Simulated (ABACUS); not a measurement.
Crystal: ThH2.

```
Th H
1.0
    -2.05000    2.05000    2.51500
     2.05000   -2.05000    2.51500
     2.05000    2.05000   -2.51500
Th H
1 2
Direct
  0.00000 0.00000 0.00000
  0.25000 0.75000 0.50000
  0.75000 0.25000 0.50000
```

```yaml
Program: ABACUS 3.10.1
Task: single point
Functional: PBE
Potentials_or_basis: PseudoDojo NC SR 0.4.1 PBE standard, unnamed-code NC actinides
Cutoff: 993 eV
Density_cutoff: 3973 eV
Basis: plane waves
k_mesh: 9 × 9 × 9
Occupations: fermi-dirac, width 0.05 eV
Spin: no spin polarisation
```

On this cell: pressure -3.2 GPa; largest force under 0.003 eV/Å; band gap on the k mesh none (metal or under the smearing width).

The same run follows on a disturbed copy (atoms moved at random, drawn with an rms of 0.05 Å):

```
Th H
1.0
    -2.05000    2.05000    2.51500
     2.05000   -2.05000    2.51500
     2.05000    2.05000   -2.51500
Th H
1 2
Direct
  0.99535 0.99818 0.99911
  0.24959 0.75115 0.50348
  0.74608 0.25644 0.49273
```

Task: What changes?

Result: The energy (extrapolated to zero smearing) moves by +1.3 meV/atom; pressure -3.2 GPa; largest force 0.142 eV/Å; band gap on the k mesh none (metal or under the smearing width).

Forces on the atoms (eV/Å):
```
Th   0.025 -0.038  0.123
H   -0.019 -0.043 -0.007
H   -0.006  0.081 -0.116
```

Stress tensor (GPa, compression positive):
```
-2.90  0.00 -0.05
 0.00 -3.59  0.46
-0.05  0.46 -3.17
```

Caveats: there are fewer bands than atomic start orbitals, so a level may be missed at k points of high symmetry; spin-orbit coupling is left out, which moves the levels of the heavy elements.

Of two timed runs behind this (PBE single point; inputs of 3 atoms), the shorter needed 11 s of wall time and the longer 65 s, on 4 MPI ranks of AMD EPYC 9R45 (Zen 5). Launch command: `OMP_NUM_THREADS=1 mpirun -np 4 abacus > log`. The hosts were shared, so the times are rough.
